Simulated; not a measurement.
# K2Se: the gap from level to level

A database entry relaxed whole under PBEsol at zero pressure (Fm-3m, No. 225):

```
K Se
1.0
     0.00000    3.80488    3.80488
     3.80488    0.00000    3.80488
     3.80488    3.80488    0.00000
K Se
2 1
Direct
  0.25000 0.25000 0.25000
  0.75000 0.75000 0.75000
  0.00000 0.00000 0.00000
```

Its volume is 36.72 Å³ an atom, -2.6 % against the entry's 37.69, which is old or was flagged in a check.

Single points on this cell with plane-wave PAW DFT (hybrids 420 eV; fermi-dirac occupations of width 0.020 eV; no moments): HSE06 on a 6×6×6 Γ-centred mesh; PBE0 on a 6×6×6 Γ-centred mesh. A PBEsol run on the same cell placed the band edges, to judge whether these meshes hold them.

Question: What does each level give for gap and charges?

Answer: The runs give:

```
level  gap (eV), or kind  pressure (GPa)  Bader charge of K (e)  Bader charge of Se (e)
HSE06               3.08             0.7                  +0.77                   -1.54
 PBE0               3.75             0.7                  +0.77                   -1.54
```

PBE0 keeps its exact exchange at long range, where HSE06 screens it, and its gap is wider by 0.68 eV on their common mesh.

Caveats: the relaxation kept the start's symmetry; HSE06 is read on its mesh and at the zone's corners, PBE0 on its mesh alone; hybrid pressures are good to a few tenths of a GPa; no spin-orbit coupling, which narrows gaps of heavier elements; pressure is positive in compression.

Timing: 4 timed runs behind this (inputs of 3 atoms) took 5.4 s to 3.1 min of wall time each, on 2 threads of Intel Xeon Platinum 8488C (Sapphire Rapids). Launch command: `dft run input.yaml --threads 2 --pin off --max-ram 5632MiB --backend cpu --events-out ev --progress --plain --runs-dir out`. The hosts were shared, so the times are rough. The program was a development build.
